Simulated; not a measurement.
**TiOs: the effect of functional**

The system is TiOs.

```
Os Ti
1.0
     3.08000    0.00000    0.00000
     0.00000    3.08000    0.00000
     0.00000    0.00000    3.08000
Os Ti
1 1
Direct
  0.00000 0.00000 0.00000
  0.50000 0.50000 0.50000
```

Alike in all runs:

* Program: an electronic-structure code
* Task: band structure
* Potentials or basis: all-electron LAPW, scalar-relativistic
* Basis error allowed: 0.001 eV/atom
* k mesh: 9 × 9 × 9
* Occupations: fermi-dirac, width 0.05 eV
* Spin: no spin polarisation

Question: One run gave: pressure -10.1 GPa. Which functional did it use?
A. LDA
B. r2SCAN
C. PBEsol

Answer: A.

```csv
functional,cutoff,pressure (GPa)
PBEsol,275 eV,-4.5
LDA,274 eV,-10.1
r2SCAN,275 eV,0.5
```

Not every run made on this cell is shown here.

Run times: 3 timed runs behind this (inputs of 2 atoms) needed 16 to 20 s of wall time each, on one thread of Arm Neoverse V1. The hosts were shared, so the times are rough. The program was a development build.
